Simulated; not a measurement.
Input and command of a calculation (plane waves; scalar-relativistic PAW potentials unless the input names others):

```yaml
crystal:
  lattice:
    - [3.196, 0.0, 0.0]
    - [0.0, 3.196, 0.0]
    - [0.0, 0.0, 3.196]
  atoms:
    - { symbol: In, position: [0.5, 0.4687108886, 0.5] }
    - { symbol: Rh, position: [0.0, 0.0, 0.0] }
basis:
  ecutwfc: 30
kpoints:
  mp_grid: { grid: [16, 16, 16] }
hamiltonian:
  xc: lda
scf:
  occupations: { method: gaussian, width: 0.15 }
  max_iter: 100
output:
  forces: true
  eigenvalues: true
  stress: true
```

```bash
dft run input.yaml --threads 1 --pin off --max-ram 1228MiB --backend cpu --events-out ev --progress --plain --runs-dir out
```

**Question.** Will this input run?

**Answer.** The program refuses it, because of a cutoff far too low (basis.ecutwfc: 420 → 30). With the sound run's settings it is accepted.

Abridged log:
```
Error: inconsistent input (basis.ecutwfc, kpoints): the smallest per-k basis holds n_pw = 8 plane waves (k-point 314, counted from 0 among those solved) but the deck needs at least 16 band(s) per channel, and no run solves more bands than the smallest per-k basis has plane waves; raise basis.ecutwfc until the smallest per-k basis, which caps the automatic band count, holds at least 16 plane waves
```